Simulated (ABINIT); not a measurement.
Set up this calculation in ABINIT 10.8.3 (patched build), as the native input.

```yaml
Task: single point
Functional: PBE
Potentials_or_basis: JTH PAW PBE v2.0
Cutoff: 544 eV
k_mesh: 7 × 7 × 6
Occupations: fermi-dirac, width 0.05 eV
Spin: no spin polarisation
Fine-grid_cutoff: 1088.46 eV
```

Crystal: TiP.

```
Ti P
1.0
     4.23391    0.00000    0.00000
    -2.11696    3.66667    0.00000
     0.00000    0.00000    4.87092
Ti P
2 2
Direct
  0.33613 0.66988 0.23484
  0.66454 0.33241 0.74728
  0.67269 0.34385 0.25306
  0.32375 0.66626 0.75241
```

The cell comes from a database or a generator and needn't be the stable form of this composition.

The cell isn't the ideal one: atoms moved at random, drawn with an rms of 0.05 Å.

One way to write it, as run:

run.abi

```
# Pseudopotentials
pp_dirpath "./"
pseudos "Ti.GGA_PBE-JTH.xml, P.GGA_PBE-JTH.xml"

# Structure
acell 3*1.0 Angstrom
rprim
     4.2339101657     0.0000000000     0.0000000000
    -2.1169550828     3.6666737608     0.0000000000
     0.0000000000     0.0000000000     4.8709240000
ntypat 2
znucl 22 15
natom 4
typat 1 1 2 2
xcart
     0.0094971047     4.6416046804     2.1616714633
     3.9871677780     2.3032719469     6.8784882281
     4.0066060390     2.3825328831     2.3293721173
    -0.0750367280     4.6165285961     6.9257268118
chkprim 0
chksymtnons 0
tolsym 1.0e-6

# Plane-wave basis
ecut 544.227725 eV
pawecutdg 40.0
pawxcdev 0

# k points
kptopt 1
ngkpt 7 7 6
nshiftk 1
shiftk 0.0 0.0 0.0

# Exchange and correlation
ixc 11

# Bands and occupations
nband 21
occopt 3
tsmear 0.05 eV

# SCF cycle
nstep 100
tolvrs 1.0e-9

# Output
iomode 3
prtwf 0
prtden 0
prteig 0
prtebands 0
enunit 2
```

Potentials or basis: JTH PAW PBE v2.0.

Command:

```sh
$ abinit run.abi > log 2>&1
```

Results of the run:

The pressure is 0.6 GPa, the largest force is 1.094 eV/Å and the band gap on the k mesh is none (metal or under the smearing width). The valence electrons inside the program's atomic spheres are Ti 10.23, 10.22; P 1.62.

Wall time 4.8 min on 1 thread of Arm Neoverse V2, on a shared host, peak memory 0.31 GiB.
